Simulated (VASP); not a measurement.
# GaAs (Imm2) in VASP: a series of runs

One crystal, GaAs, is run at these levels: r2SCAN; tasks: single point.

Program: VASP 6.6.1. These are calculated values, not measurements. Logs are shortened: lines on timing, memory, paths and dates and some standing lists are left out, and cuts for length are marked.

**1. Starting point**

The structure is orthorhombic, space group Imm2 (No. 44). Conventional cell: a = 4.956 Å, b = 5.263 Å, c = 2.970 Å, α = 90.00°, β = 90.00°, γ = 90.00°. Around As (site symmetry mm2) lie 4 Ga at 2.67 to 2.69 Å and 2 As at 2.97 Å. Around Ga (site symmetry mm2) lie 4 As at 2.67 to 2.69 Å and 2 Ga at 2.97 Å.

Measurements of this composition are mostly on another form, of space group No. 216.

**2. Single point, r2SCAN**

INCAR reads:

```
ADDGRID  = F            
ALGO     = Normal         # electronic algorithm
EDIFF    = 1E-6           # SCF threshold, eV
ENCUT    = 500            # plane-wave cutoff, eV
ISIF     = 2              # what is computed and relaxed
ISMEAR   = 0              # smearing method
LASPH    = T              # aspherical terms in the spheres
LCHARG   = F              # write CHGCAR
LMIXTAU  = T            
LREAL    = F              # projectors in reciprocal space
LWAVE    = F              # write WAVECAR
METAGGA  = R2SCAN         # meta-GGA
NBANDS   = 16             # bands
NELM     = 100            # most SCF steps
PREC     = Accurate       # precision mode
SIGMA    = 0.05           # smearing width, eV
```

KPOINTS reads:

```
k-points
0
Gamma
  5 5 5
```

POSCAR reads:

```
GaAs
1.0
   -2.4780500000      2.6317040000      1.4848330000
    2.4780500000     -2.6317040000      1.4848330000
    2.4780500000      2.6317040000     -1.4848330000
As Ga
1 1
Direct
    0.9524160000      0.9524160000      0.0000000000
    0.6020630000      0.1020630000      0.5000000000
```

Potentials or basis: VASP PAW PBE potentials, release 64 (As, Ga_d).

Run with:

```sh
$ cat potpaw_PBE.64/As/POTCAR potpaw_PBE.64/Ga_d/POTCAR > POTCAR
$ mpirun -np 1 vasp_std > vasp.out
```

OUTCAR:

```text
EDIFF = 1E-6
   ENCUT = 500
   ISIF = 2
   ISMEAR = 0
   LASPH = T
   LREAL = F
   METAGGA = R2SCAN
   NELM = 100
   PREC = Accurate

 Found     27 irreducible k-points:

 Following reciprocal coordinates:
            Coordinates               Weight
  0.000000  0.000000  0.000000      1.000000
  0.200000  0.000000  0.000000      4.000000
  0.400000  0.000000  0.000000      4.000000
 -0.000000  0.200000  0.000000      4.000000
  0.200000  0.200000  0.000000      8.000000
  0.400000  0.200000  0.000000      8.000000
   k-points           NKPTS =     27   k-points in BZ     NKDIM =     27   number of bands    NBANDS=     16
   number of dos      NEDOS =    301   number of ions     NIONS =      2
   total plane-waves  NPLWV =  21952
   dimension x,y,z NGX =    28 NGY =   28 NGZ =   28
   dimension x,y,z NGXF=    56 NGYF=   56 NGZF=   56
   ions per type =               1   1
   NGX,Y,Z   is equivalent  to a cutoff of  11.91, 11.91, 11.91 a.u.
   NGXF,Y,Z  is equivalent  to a cutoff of  23.82, 23.82, 23.82 a.u.
 SYSTEM =  unknown system
   PREC   = accura    normal or accurate (medium, high low for compatibility)
   ISTART =      0    job   : 0-new  1-cont  2-samecut
   ICHARG =      2    charge: 1-file 2-atom 10-const
   ISPIN  =      1    spin polarized calculation?
   LNONCOLLINEAR =      F non collinear calculations
   LSORBIT =      F    spin-orbit coupling
   LASPH  =      T    aspherical Exc in radial PAW
   ENCUT  =  500.0 eV  36.75 Ry    6.06 a.u.   7.12  7.12  7.12*2*pi/ulx,y,z
   NELM   =    100;   NELMIN=  2; NELMDL= -5     # of ELM steps
   EDIFF  = 0.1E-05   stopping-criterion for ELM
   LREAL  =      F    real-space projection
   EDIFFG = 0.1E-04   stopping-criterion for IOM
   NSW    =      0    number of steps for IOM
   IBRION =     -1    ionic relax: 0-MD 1-quasi-New 2-CG
   NFREE  =      0    steps in history (QN), initial steepest desc. (CG)
   ISIF   =      2    stress and relaxation
   ISYM   =      2    0-nonsym 1-usesym 2-fastsym
   POTIM  = 0.5000    time-step for ionic-motion
   TEBEG  =    0.0;   TEEND  =   0.0 temperature during run
   PSTRESS=    0.0 pullay stress
   NELECT =      18.0000    total number of electrons
   NUPDOWN=      -1.0000    fix difference up-down
   EMIN   =  10.00;   EMAX   =-10.00  energy-range for DOS
   EFERMI =   0.00;   METHOD = LEGACY
   ISMEAR =     0;   SIGMA  =   0.05  broadening in eV -4-tet -1-fermi 0-gaus
   EFERMI_NEDOS =   21; number of points for ismear=-14 and -15
   IALGO  =     38    algorithm
   IMIX   =      4    mixing-type and parameters
     AMIX     =   0.40;   BMIX     =  1.00
     AMIX_MAG =   1.60;   BMIX_MAG =  1.00
  volume/ion in A,a.u.               =      19.37       130.69
  Fermi-wavevector in a.u.,A,eV,Ry     =   1.268053  2.396273 21.877605  1.607959
  Thomas-Fermi vector in A             =   2.401168
   LORBIT       =      0    0 simple, 1 ext, 2 COOP (PROOUT), +10 PAW based schemes
   METAGGA = R2SCAN    functional components
   LHFCALC =     F    Hartree Fock is set to
   AEXX    =    0.0000 exact exchange contribution
   IVDW    =     0    specifies the selected vdW correction
   LEPSILON=     F    determine dielectric tensor
   LRPA    =     F    only Hartree local field effects (RPA)
 non-spin polarized calculation
 Gauss-broadening in eV      SIGMA  =   0.05
  energy-cutoff  :      500.00
  volume of cell :       38.73
 maximum number of plane-waves:       997
   NGX = 15   NGY = 15   NGZ = 15

 number of electron      18.0000001 magnetization

 Free energy of the ion-electron system (eV)
  ---------------------------------------------------
  ext. energy  EPLUGINS =         0.00000000
  ---------------------------------------------------
  free energy    TOTEN  =       -25.90522570 eV

  energy without entropy =      -25.90180148  energy(sigma->0) =      -25.90351359

 E-fermi :   5.4971     XC(G=0): -11.4477

 val. band max:        5.4732990664   @ k =  -0.2000   0.4000  -0.0000
 cond. band min:       5.5079613860   @ k =  -0.2000   0.2000   0.0000
 fundamental gap:      0.0346623195
 Fermi energy:         5.4971214076

 k-point     1 :       0.0000    0.0000    0.0000
  band No.  band energies     occupation
      1     -10.1506      2.00000
      2      -9.9838      2.00000
      3      -9.9831      2.00000
      4      -9.9532      2.00000
      5      -9.9331      2.00000
      6      -8.5268      2.00000
      7       2.5175      2.00000
      8       3.0037      2.00000
      9       3.3874      2.00000
     10       9.9371      0.00000
     11      10.0073      0.00000
     12      13.5532      0.00000
     13      14.5694      0.00000
     14      15.1615      0.00000
     15      16.6085      0.00000
     16      17.8073      0.00000

 k-point     2 :       0.2000    0.0000    0.0000
  band No.  band energies     occupation
      1     -10.0704      2.00000
      2      -9.9952      2.00000
      3      -9.9938      2.00000
      4      -9.9653      2.00000
      5      -9.9651      2.00000
      6      -7.6896      2.00000
      7       1.4229      2.00000
      8       3.1537      2.00000
      9       5.6906      0.00000
     10       6.2648      0.00000
     11      10.4897      0.00000
     12      11.0869      0.00000
     13      12.0879      0.00000
     14      12.3920      0.00000
     15      15.0102      0.00000
     16      18.8908      0.00000

 k-point     3 :       0.4000    0.0000    0.0000
  band No.  band energies     occupation
      1     -10.0591      2.00000
      2     -10.0360      2.00000
      3     -10.0018      2.00000
      4      -9.9401      2.00000
      5      -9.9273      2.00000
      6      -5.4917      2.00000
      7      -0.1246      2.00000
      8       3.2484      2.00000
      9       3.8124      2.00000
     10       5.5340      0.29681
     11       8.4610      0.00000
     12       9.0701      0.00000
     13      10.7127      0.00000
     14      14.5334      0.00000
     15      15.9019      0.00000
     16      19.8104      0.00000

 k-point     4 :      -0.0000    0.2000    0.0000
  band No.  band energies     occupation
      1     -10.0751      2.00000
      2     -10.0015      2.00000
      3      -9.9835      2.00000
      4      -9.9758      2.00000
      5      -9.9580      2.00000
      6      -7.6564      2.00000
      7       1.1507      2.00000
      8       3.2139      2.00000
      9       5.6513      0.00001
     10       6.4635      0.00000
     11      10.0478      0.00000
     12      11.1658      0.00000
     13      12.8079      0.00000
     14      13.3274      0.00000
     15      15.9240      0.00000
     16      16.1108      0.00000

 k-point     5 :       0.2000    0.2000    0.0000
  band No.  band energies     occupation
      1     -10.0708      2.00000
      2     -10.0235      2.00000
      3      -9.9996      2.00000
      4      -9.9464      2.00000
      5      -9.9310      2.00000
      6      -5.7183      2.00000
      7       0.6912      2.00000
      8       2.7456      2.00000
      9       3.7367      2.00000
     10       6.2245      0.00000
     11       7.3886      0.00000
     12       9.9304      0.00000
     13      10.9671      0.00000
     14      14.2035      0.00000
     15      15.4783      0.00000
     16      17.5076      0.00000

 k-point     6 :       0.4000    0.2000    0.0000
  band No.  band energies     occupation
      1     -10.0692      2.00000
      2     -10.0312      2.00000
      3     -10.0081      2.00000
      4      -9.9370      2.00000
      5      -9.9248      2.00000
      6      -4.8901      2.00000
      7      -0.5813      2.00000
      8       1.2287      2.00000
      9       4.0304      2.00000
     10       6.2849      0.00000
     11       7.3809      0.00000
     12      10.6740      0.00000
     13      12.1986      0.00000
     14      15.6529      0.00000
     15      16.8007      0.00000
     16      18.6635      0.00000

 [... further k-points ...]
[... 5 lines left out ...]
  --------------------------------------------------------------------------------------
  -------------------------------------------------------------------------------------
  Total       -1.1422130     -1.3668822      0.5589908      0.0000000      0.0000000      0.0000000
  in kB      -47.2468621    -56.5401514     23.1222721      0.0000000      0.0000000      0.0000000
  external PRESSURE =     -26.8882471 kB  Pullay stress =       0.0000000 kB

 VOLUME and BASIS-vectors are now :
 -----------------------------------------------------------------------------
  energy-cutoff  :      500.00
  volume of cell :       38.73
      direct lattice vectors                 reciprocal lattice vectors
    -2.478050000  2.631704000  1.484833000     0.000000000  0.189990972  0.336738206
     2.478050000 -2.631704000  1.484833000     0.201771554  0.000000000  0.336738206
     2.478050000  2.631704000 -1.484833000     0.201771554  0.189990972  0.000000000

 POSITION                                       TOTAL-FORCE (eV/Angst)
 -----------------------------------------------------------------------------------
      0.00000      0.00000      2.82836        -0.000000      0.000000     -0.034871
      0.00000      2.63170      0.30309         0.000000     -0.000000      0.034871
 -----------------------------------------------------------------------------------
    total drift:                               -0.000031     -0.000009     -0.003716

  FREE ENERGIE OF THE ION-ELECTRON SYSTEM (eV)
  ---------------------------------------------------
  free  energy   TOTEN  =       -25.9052256964 eV

  energy  without entropy=      -25.9018014770  energy(sigma->0) =      -25.90351359
```

Run time: 37 s. Hardware: 1 thread of Intel Xeon 6975P-C (Granite Rapids), shared host; peak memory 0.17 GiB.

The run converged, but some of its settings lie outside the range that counts as converged, so its numbers aren't taken as properties of the crystal.

What came out:

- Free energy: -25.9052 eV
- Pressure: -2.7 GPa
- Largest force: 0.035 eV/Å
- Band gap on the k mesh: none (metal or under the smearing width)

Caveat: the k mesh is coarse (spacing up to 0.49 Å⁻¹), so the values aren't converged; the PAW data sets were made with another functional, which shifts forces and pressure a little.

**3. Single point, r2SCAN**

INCAR is that of step 2.

KPOINTS is that of step 2.

POSCAR reads:

```
GaAs
1.0
   -2.4780500000      2.6317040000      1.4848330000
    2.4780500000     -2.6317040000      1.4848330000
    2.4780500000      2.6317040000     -1.4848330000
As Ga
1 1
Direct
    0.9352960000      0.9226170000     -0.0160280000
    0.5929210000      0.1123900000      0.5106690000
```

Potentials or basis: VASP PAW PBE potentials, release 64 (As, Ga_d).

Run with:

```sh
$ cat potpaw_PBE.64/As/POTCAR potpaw_PBE.64/Ga_d/POTCAR > POTCAR
$ mpirun -np 1 vasp_std > vasp.out
```

Run time: 74 s. Hardware: 1 thread of Intel Xeon 6975P-C (Granite Rapids), shared host; peak memory 0.18 GiB.

These settings aren't checked as converged: the numbers below hold their error.

Results:

| Quantity | Value |
| --- | --- |
| Free energy | -25.8850 eV |
| Pressure | -2.1 GPa |
| Largest force | 0.319 eV/Å |
| Band gap on the k mesh | none (metal or under the smearing width) |

Caveat: the k mesh is coarse (spacing up to 0.49 Å⁻¹), so the values aren't converged; the PAW data sets were made with another functional, which shifts forces and pressure a little.

**4. Single point, r2SCAN**

INCAR: that of step 3 with these lines changed.

```diff
@@ -3,3 +3,3 @@
 EDIFF    = 1E-6           # SCF threshold, eV
-ENCUT    = 500            # plane-wave cutoff, eV
+ENCUT    = 350            # plane-wave cutoff, eV
 ISIF     = 2              # what is computed and relaxed
```

KPOINTS reads:

```
k-points
0
Gamma
  6 6 6
```

POSCAR reads:

```
GaAs
1.0
   -2.4780500000      2.6317040000      1.4848330000
    2.4780500000     -2.6317040000      1.4848330000
    2.4780500000      2.6317040000     -1.4848330000
As Ga
1 1
Direct
    0.9524160000      0.9524160000      0.0000000000
    0.6020630000      0.1020630000      0.5000000000
```

Run with:

```sh
$ cat potpaw_PBE.64/As/POTCAR potpaw_PBE.64/Ga_d/POTCAR > POTCAR
$ mpirun -np 1 vasp_std > vasp.out
```

Run time: 24 s. Hardware: 1 thread of Intel Xeon 6975P-C (Granite Rapids), shared host; peak memory 0.15 GiB.

These settings aren't checked as converged: the numbers below hold their error.

What came out:

| Property | Result |
| --- | --- |
| Free energy | -26.0247 eV |
| Pressure | -2.1 GPa |
| Largest force | 0.017 eV/Å |
| Band gap on the k mesh | none (metal or under the smearing width) |

Caveat: the k mesh is coarse (spacing up to 0.41 Å⁻¹), so the values aren't converged; the cutoff is under 1.25 times the usual one of these potentials, so pressure, stress and relaxed cells hold a basis-set (Pulay) error; the PAW data sets were made with another functional, which shifts forces and pressure a little.

**5. Single point, r2SCAN**

INCAR is that of step 4.

KPOINTS is that of step 4.

POSCAR reads:

```
GaAs
1.0
   -2.4780500000      2.6317040000      1.4848330000
    2.4780500000     -2.6317040000      1.4848330000
    2.4780500000      2.6317040000     -1.4848330000
As Ga
1 1
Direct
    0.9352960000      0.9226170000     -0.0160280000
    0.5929210000      0.1123900000      0.5106690000
```

Run with:

```sh
$ cat potpaw_PBE.64/As/POTCAR potpaw_PBE.64/Ga_d/POTCAR > POTCAR
$ mpirun -np 1 vasp_std > vasp.out
```

It took 55 s on 1 thread of Intel Xeon 6975P-C (Granite Rapids), shared host; peak memory 0.17 GiB.

These settings aren't checked as converged: the numbers below hold their error.

Results:

```
Free energy            : -25.9934 eV
Pressure               : -1.4 GPa
Largest force          : 0.457 eV/Å
Band gap on the k mesh : none (metal or under the smearing width)
```

Caveat: the k mesh is coarse (spacing up to 0.41 Å⁻¹), so the values aren't converged; the cutoff is under 1.25 times the usual one of these potentials, so pressure, stress and relaxed cells hold a basis-set (Pulay) error; the PAW data sets were made with another functional, which shifts forces and pressure a little.

**6. The reference run**

An earlier run on the cell as given: functional PBE; potentials or basis VASP PAW PBE potentials, release 64 (As, Ga_d); cutoff 520 eV; k mesh 10 × 10 × 10; occupations fermi-dirac, width 0.05 eV; no spin polarisation.

- Pressure: 0.0 GPa
- Largest force: 0.014 eV/Å
- Band gap on the k mesh: none (metal or under the smearing width)
